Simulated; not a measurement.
**ScF3: a single-point run**

Wanted: a converged single-point run for ScF3, and a check of what comes out. The structure is shown as the input types it.

Program: an electronic-structure code. Level of theory: density functional or hybrid calculation with the settings of its input, plane waves (as first typed). These are calculated values, not measurements.

2 further runs of the same task are left out: 1 for a known fault of the program, 1 that didn't finish.

## Step 1: The system as given

The structure is cubic, space group Pm-3m (No. 221). Conventional cell: a = 4.030 Å, b = 4.030 Å, c = 4.030 Å, α = 90.00°, β = 90.00°, γ = 90.00°. Around Sc (site symmetry m-3m) lie 6 F at 2.01 Å. F (site symmetry 4/mmm) is surrounded by 2 Sc at 2.01 Å.

Structure file:

```
CELL_PARAMETERS angstrom
4.02976 0.00000 0.00000
0.00000 4.02976 0.00000
0.00000 0.00000 4.02976
ATOMIC_POSITIONS crystal
Sc 0.00000 0.00000 0.00000
F 0.50000 0.00000 0.00000
F 0.00000 0.50000 0.00000
F 0.00000 0.00000 0.50000
```

## Step 2: Running it

The input, input.yaml:

```yaml
crystal:
  lattice:
    - [4.0297560033, 0.0, 0.0]
    - [0.0, 4.0297560033, 0.0]
    - [0.0, 0.0, 4.0297560033]
  atoms:
    - { symbol: Sc, position: [0.0, 0.0, 0.0] }
    - { symbol: F, position: [0.5, 0.0, 0.0] }
    - { symbol: F, position: [0.0, 0.5, 0.0] }
    - { symbol: F, position: [0.0, 0.0, 0.5] }
kpoints:
  mp_grid: { grid: [2, 4, 6] }
hamiltonian:
  xc: r2scan
scf:
  occupations: { method: fixed }
  n_extra_bands: 5
output:
  forces: true
  stress: true
  eigenvalues: true
```

The run is started by

```bash
$ dft run input.yaml --threads 4 --pin off --max-ram 3686MiB --backend cpu --events-out ev --progress --plain --runs-dir out
```

**Question.** How will this run end, and is anything wrong with its input?

This run ends as converged, with warnings (symmetry narrowed by mesh). Its log warns: «crystal.symmetry: narrowed to the stabiliser of the k-point mesh — unitary ops 48 → 8; excluded 40 operations that carry a point of the 2×4×6 mesh (shift [0, 0 ...»

In the input, kpoints.mp_grid.grid is [2, 4, 6]. Unequal divisions along equivalent axes break the crystal's symmetry in the sampling.

The test: set kpoints.mp_grid.grid to [4, 4, 4].

Run times: of two timed runs behind this (inputs of 4 atoms), the shorter took 1.1 s of wall time and the longer 1.7 s, on 4 threads (processor not recorded). For example: r2SCAN single point, 1.1 s. The program was a development build.
